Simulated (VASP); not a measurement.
## Sn: equation of state with PBEsol

The system is Sn.

```xyz
1
Lattice="-1.7265 1.7755 2.3383 1.7265 -1.7755 2.3383 1.7265 1.7755 -2.3383" Properties=species:S:1:pos:R:3 pbc="T T T"
Sn    0.0000    0.0000    0.0000
```

This isn't the form of Sn at room conditions, which is tetragonal (white tin).

* Program: VASP 6.6.1
* Task: equation of state
* Functional: PBEsol
* Potentials or basis: VASP PAW PBE potentials, release 64 (Sn_d)
* Cutoff: 520 eV
* k mesh: 11 × 11 × 11
* Occupations: fermi-dirac, width 0.05 eV
* Spin: no spin polarisation
* Ladder: free
* Further INCAR settings: ALGO = Normal; EDIFF = 1e-07; NBANDS = 13

* Equilibrium volume: 26.57 Å³/atom (rough: see the caveat)
* Bulk modulus at fixed shape and positions: 57 GPa (rough)

Energy against volume, from the lowest point:
```
volume (Å³/atom)  energy (meV/atom)
          26.953               0.00
          27.526               4.71
          28.100              12.98
          28.673              24.41
          29.247              38.61
          29.820              55.27
          30.394              74.09
```

All runs of the series together: 6.7 min on 1 thread of Intel(R) Xeon(R) Platinum 8259CL CPU @ 2.50GHz (Skylake/Cascade Lake), with other jobs on the host.

Caveat: the minimum lies near or beyond the end of the volumes run; the cell was scaled at fixed shape and fractional positions, which overstates the stiffness of a crystal with free parameters, most of all of layers and chains; the PAW data sets were made with another functional, which shifts forces and pressure a little.
